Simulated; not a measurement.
Zn on a Si site in Si

Method: DFT PBEsol, scalar-relativistic, plane waves, PAW. Settings: 420 eV cutoff, 3×3×3 k-mesh, Gaussian smearing of 0.02 eV, collinear spin in charge -1 alone.

Host crystal, relaxed:

```cif
data_structure
_symmetry_space_group_name_H-M 'P 1'
_symmetry_Int_Tables_number 1
_cell_length_a 3.8423
_cell_length_b 3.8423
_cell_length_c 3.8423
_cell_angle_alpha 60.000
_cell_angle_beta 60.000
_cell_angle_gamma 60.000
_cell_volume 40.11
loop_
_atom_site_label
_atom_site_type_symbol
_atom_site_fract_x
_atom_site_fract_y
_atom_site_fract_z
_atom_site_occupancy
Si1 Si 0.75000 0.75000 0.75000 1
Si2 Si 0.50000 0.50000 0.50000 1
```

Supercell of 32 atoms, rows in host cell vectors: 1 1 -3; -3 1 1; 1 1 1. Atoms relax at the host's cell from a start displaced at random by 0.06 Å near the defect, so other minima may exist. The cell is small, so energies carry finite-size errors of tenths of an eV. The host's Kohn–Sham gap is 0.46 eV. Atoms are taken from and returned to the elements' standard states. Charged cells are corrected for image charges with the computed static dielectric tensor (mean 13.3) and aligned with the host's potential at far atoms (alignment terms reach 0.18 eV; the program doubts the alignment in some charges, where it is up to 0.18 eV). No band-filling term is added, and the Fermi level counts from the host's valence band top.

Starting moments were lost in some runs.

Defect: Zn on a Si site at (0.750, 0.750, 0.750) of the host cell.

Question: What is the formation energy of the neutral defect?

Answer: 1.76 eV.

Question: Does the neutral defect carry a moment, and how do its surroundings relax?

Answer: The neutral run had no spin polarisation, so a moment wasn't tested. The nearest neighbours before are 4 Si at 2.35 Å; after relaxation the atoms near the site are 4 Si at 2.37 Å; the largest move is 0.04 Å.

Question: Charges 0, -1, -2 were computed. Which is stable where in the gap?

Answer: Among the charges computed the stable one is -1 at the valence band top and stays so across the gap. In charge 0, -1 the cell has partly filled bands: a level of the defect may be part filled, the carrier may sit in the host's bands, or levels may cross between the k points, so transitions that involve it are doubtful. Levels between neighbouring charges: (0/-1) -0.09 eV, (-1/-2) 0.67 eV.

Cost: 4 runs of about 63 core-minutes in all, on Intel Xeon Processor @ 2.10GHz (Emerald Rapids) (shared hosts).